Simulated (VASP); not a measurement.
# ZnSe: convergence, relaxation of the atoms

ZnSe, P1 (no. 1), 8 atoms in the cell. PBE, relaxation of the atoms; PAW potentials Se, Zn (PBE set). VASP 6.6.1.

Wanted: energy within 1 meV/atom; two shortest distances of each atom within 0.01 Å.

POSCAR:
```
ZnSe
1.0
    5.6676000000      0.0000000000      0.0000000000
    0.0000000000      5.6676000000      0.0000000000
    0.0000000000      0.0000000000      5.6676000000
Se Zn
4 4
Direct
    0.7578850000      0.7550770000      0.7510930000
    0.2377300000      0.2561010000      0.7525100000
    0.2470970000      0.7521370000      0.2515100000
    0.7572560000      0.2453810000      0.2537370000
   -0.0053420000     -0.0069580000     -0.0088400000
    0.5109810000      0.4955190000     -0.0065220000
    0.4941020000     -0.0081100000      0.4971530000
    0.0002910000      0.5108530000      0.5093600000
```

The series start from Force threshold EDIFFG (eV/Å): -0.02; Electronic threshold EDIFF (eV): 1e-6; Relaxation method: conjugate gradient, POTIM 0.5; Mixing and least electronic steps: default. Each series keeps the choices made before it, and each single choice may use up half of a tolerance.

## Force threshold EDIFFG (eV/Å)

| Force threshold EDIFFG (eV/Å) | Energy less reference (meV/atom) | Two shortest distances of each atom, largest deviation (Å) | SCF iterations |
|---|---|---|---|
| -0.1 | 0.7 | 0.009 | 40 |
| -0.05 | 0.0 | 0.001 | 81 |
| -0.03 | 0.0 | 0.001 | 81 |
| -0.02 | 0.0 | 0.001 | 81 |
| -0.01 | 0.0 | 0.001 | 87 |
| -0.005 | 0.0 | 0.000 | 90 |
| -0.002 (reference) | 0.0 | 0.000 | 94 |

Chosen: -0.05, the loosest value from which every tighter one stays within half of the tolerance.

The chosen run and the next tighter one took the same steps, so the threshold itself isn't tested here.

## Electronic threshold EDIFF (eV)

| Electronic threshold EDIFF (eV) | Energy less reference (meV/atom) | Two shortest distances of each atom, largest deviation (Å) | SCF iterations |
|---|---|---|---|
| 0.001 | 0.3 | 0.004 | 35 |
| 0.0001 | 0.0 | 0.001 | 43 |
| 1e-5 | 0.0 | 0.001 | 63 |
| 1e-6 | 0.0 | 0.000 | 81 |
| 1e-7 (reference) | 0.0 | 0.000 | 99 |

Chosen: 0.001.

## Relaxation method

| Relaxation method | Energy less reference (meV/atom) | Two shortest distances of each atom, largest deviation (Å) | SCF iterations | Time (s) |
|---|---|---|---|---|
| conjugate gradient, POTIM 0.5 | 0.0 | 0.000 | 35 | 32 |
| conjugate gradient, POTIM 0.2 | -0.3 | 0.002 | 38 | 33 |
| conjugate gradient, POTIM 1.0 | -0.3 | 0.004 | 43 | 37 |
| quasi-Newton, POTIM 0.5 | 0.1 | 0.003 | 22 | 19 |
| quasi-Newton, POTIM 0.3, 10 steps kept | -0.2 | 0.002 | 29 | 26 |
| quasi-Newton, POTIM 0.5, at least 5 electronic steps | 0.1 | 0.002 | 35 | 23 |
| damped dynamics, POTIM 0.2, SMASS 0.4 | -0.3 | 0.003 | 41 | 35 |
| damped dynamics, POTIM 0.4, SMASS 0.8 | -0.1 | 0.002 | 30 | 24 |
| velocity quench, POTIM 0.1 | 0.1 | 0.003 | 27 | 26 |

Chosen: quasi-Newton, POTIM 0.5, the fastest of those that stay within half of the tolerance.

## Mixing and least electronic steps

| Mixing and least electronic steps | Energy less reference (meV/atom) | Two shortest distances of each atom, largest deviation (Å) | SCF iterations | Time (s) |
|---|---|---|---|---|
| default | 0.0 | 0.000 | 22 | 19 |
| MAXMIX 40 | 0.0 | 0.001 | 22 | 20 |
| NELMIN 4 | 0.0 | 0.001 | 30 | 21 |
| NELMIN 4, MAXMIX 40 | 0.0 | 0.001 | 30 | 24 |
| ALGO Fast | -0.1 | 0.002 | 28 | 24 |

Chosen: default; no other choice that stays within half of the tolerance saves 30 % of the time.

## All choices together

| Input | Energy less reference (meV/atom) | Two shortest distances of each atom, largest deviation (Å) |
|---|---|---|
| program defaults (naive) | 0.0 | 0.004 |
| chosen settings | 0.4 | 0.008 |
| reference settings throughout | 0.0 | 0.000 |

The tolerance is met.

## The input

INCAR:
```
SYSTEM = ZnSe
PREC = Normal
ENCUT = 350
EDIFF = 0.001
ISMEAR = 0
SIGMA = 0.05
LREAL = .FALSE.
LASPH = .TRUE.
NELM = 100
ALGO = Normal
LWAVE = .FALSE.
LCHARG = .FALSE.
IBRION = 1
NSW = 150
ISIF = 2
EDIFFG = -0.05
POTIM = 0.5
KPAR = 8
```

KPOINTS:
```
k-points
0
Gamma
  3 3 3
```

Commands:
```
cat potpaw_PBE.64/Se/POTCAR potpaw_PBE.64/Zn/POTCAR > POTCAR
mpirun -np 8 vasp_std > vasp.out
```

The naive input happens to agree within the tolerance here, in 32 s.

Limits: the start was distorted on purpose (atoms moved at random), so the space group given is the start's and not the crystal's.

The chosen input took VASP 6.6.1 19 s on 8 cores (AMD EPYC 7R43 (Zen 3)), a shared host.

## An input that fails: ionic step far too long

VASP's message: internal error in: us.F  at line: 1398 internal ERROR SETYLM_AUG: -44 -29 43 43 -45 1 -30 If you are not a developer, you should not encounter this problem. Please submit a bug report.

Changes against the starting input:
```
- NELM = 100
- IBRION = 2
- NSW = 150
- POTIM = 0.5
+ NELM = 60
+ IBRION = 3
+ NSW = 30
+ POTIM = 5.0
+ SMASS = 0.4
```
